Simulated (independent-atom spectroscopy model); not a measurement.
# Simulated characterisation of Na₄Br₂O

Density 2.919 g/cm³ (from a cell in the Crystallography Open Database); formula mass 268 g/mol; mass fractions Na 34.3 %, Br 59.7 %, O 6.0 %.

**Photoelectron survey.** Simulated without chemical shifts from Dirac-Slater cross sections, dipole angular factors and TPP-2M paths; analyser transmission is flat. The TPP-2M gap parameter is set to 0, which shortens the paths if the solid is an insulator. Listed are full shells bound by more than 14 eV, with kinetic energy above 150 eV and area above 1 % of the strongest (a doublet is listed only if both partners pass the cuts on binding and kinetic energy, and then whole if its stronger partner passes 1 %); Auger lines and the 2s levels of N, O and F are left out, and shallow levels are bands in real solids.

Conditions: photon energy 1253.6 eV, 60° between source and analyser.

```
binding energy (eV)  assignment  relative intensity
               27.0       Br 4s                 3.7
               30.5       Na 2p                 9.3
               63.5       Na 2s                18.1
               69.0    Br 3d5/2                39.0
               70.0    Br 3d3/2                26.8
              182.0    Br 3p3/2                60.8
              189.0    Br 3p1/2                31.1
              257.0       Br 3s                25.8
              532.0        O 1s                22.2
             1070.8       Na 1s               100.0
```

**Electron mean free paths.** Calculated: TPP-2M for λ, Dirac partial waves of free atoms for elastic scattering, and the effective attenuation length L = λ(1 − 0.738 ω), ω being the single-scattering albedo. The TPP-2M gap parameter is set to 0, which shortens the paths if the solid is an insulator. Both formulas are extrapolated above 2 keV.

TPP-2M valence count per formula unit: 24; free-electron plasmon energy 14.7 eV.

| energy (eV) | inelastic λ (nm) | elastic (nm) | transport (nm) | albedo | attenuation length (nm) |
| --- | --- | --- | --- | --- | --- |
| 125 | 0.594 | 0.602 | 1.50 | 0.283 | 0.470 |
| 200 | 0.771 | 0.776 | 2.08 | 0.270 | 0.617 |
| 500 | 1.43 | 1.31 | 5.22 | 0.215 | 1.20 |
| 700 | 1.83 | 1.60 | 7.83 | 0.190 | 1.58 |
| 1000 | 2.41 | 2.01 | 12.4 | 0.162 | 2.12 |
| 1290 | 2.94 | 2.37 | 17.7 | 0.143 | 2.63 |
| 1400 | 3.14 | 2.50 | 19.8 | 0.137 | 2.82 |
| 8000 | 13.3 | 8.72 | 284 | 0.045 | 12.8 |

**X-ray optical constants.** With n = 1 − δ + iβ, δ and β are computed by summing Henke factors over the formula unit; they are rough near edges. The attenuation length counts photoabsorption alone, and no critical angle is given where β exceeds 0.3 δ.

| hν (eV) | δ | β | attenuation length (μm) | critical angle (°) |
| --- | --- | --- | --- | --- |
| 52.4 | 3.164e-02 | 4.456e-02 | 0.0423 | – |
| 367 | 3.002e-03 | 1.229e-03 | 0.219 | – |
| 676.8 | 9.678e-04 | 2.174e-04 | 0.671 | 2.52 |
| 927 | 5.018e-04 | 7.664e-05 | 1.39 | 1.82 |
| 1486.7 | 1.838e-04 | 3.598e-05 | 1.84 | 1.10 |
| 2293.2 | 1.030e-04 | 2.379e-05 | 1.81 | 0.823 |
| 2984.3 | 6.275e-05 | 9.160e-06 | 3.61 | 0.642 |
| 6403.8 | 1.349e-05 | 5.281e-07 | 29.2 | 0.298 |
| 6930.3 | 1.148e-05 | 3.916e-07 | 36.4 | 0.275 |

The total electron density is 0.801 per Å³.

**X-ray fluorescence.** Simulated primary fluorescence of a thick homogeneous sample (Sherman equation, xraylib cascade cross sections); no secondary enhancement or detector response. Only a fixed set of main lines is modelled (Kα, Kβ; from Sc Lℓ, Lη, Lα, Lβ1-4,6,15, Lγ1-3; from Gd Mα and Mβ, which are rough), and Siegbahn partners within 80 eV are merged at their weighted mean. Lines under 1 keV or 0.3 % are left out.

Conditions: 30 keV photons, incidence 90°, take-off 30° from the surface.

```csv
energy (keV),assignment,relative intensity,depth (μm)
11.908,"Br Kα1,2",100.0,64
13.290,"Br Kβ1,3",19.3,80
13.469,Br Kβ2,1.5,83
```

The depth is the 1/e sampling depth of each line in this geometry.
